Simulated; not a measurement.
**17O nuclear quadrupole resonance in PHPbO₄**

Cell: a computed structure from the Materials Project (it need not be an observed phase).

```cif
data_PHPbO4
_symmetry_space_group_name_H-M 'P2/c'
_symmetry_Int_Tables_number 13
_cell_length_a 4.7970
_cell_length_b 6.6660
_cell_length_c 5.8509
_cell_angle_alpha 90.000
_cell_angle_beta 97.059
_cell_angle_gamma 90.000
loop_
_atom_site_label
_atom_site_type_symbol
_atom_site_symmetry_multiplicity
_atom_site_Wyckoff_symbol
_atom_site_fract_x
_atom_site_fract_y
_atom_site_fract_z
H H 2 a 0.0000 0.0000 0.5000
P P 2 e 0.0000 0.7113 0.2500
Pb Pb 2 f 0.5000 0.3005 0.2500
O7 O 4 g 0.7579 0.5813 0.1286
O11 O 4 g 0.8822 0.8467 0.4345
```

One atom of each set is listed.

Computed with an electronic-structure code: DFT, r2SCAN, plane waves and PAW, scalar-relativistic, 500 eV cutoff, Γ-centred 4×3×4 k-points, Fermi–Dirac smearing 0.02 eV.

17O: I = 5/2, Q = -25.58 mb (year-2017 value). Static lattice, zero field.

Task: At which frequencies do the 17O NQR lines lie?

Result: For I = 5/2 and η = 0 the lines are 3|C_Q|/20 and twice that; η pulls their ratio below 2.

```csv
site,atoms,V_zz (10²¹ V/m²),C_Q (MHz),η,line frequencies (MHz)
O7,4,9.40,-5.81,0.62,"1.18, 1.64"
O11,4,9.70,-6.00,0.53,"1.14, 1.71"
```

At O7 V_zz points along its bond to P (within 2°).

At this cell the principal stresses reach 5 GPa in size with r2SCAN, which can matter for small gradients. The largest force is 0.4 eV/Å, so the atoms aren't at the calculated equilibrium and relaxing them would move these values.

The run took 38 s of wall time (38 s of CPU time) and 0.93 GiB at its peak, on 1 thread of Intel Xeon Platinum 8259CL CPU @ 2.50GHz (Skylake/Cascade Lake) (x86_64; 16 cores open to the job, memory cap 2.5 GiB, no GPU), a shared host with a load of 0.3 a core.
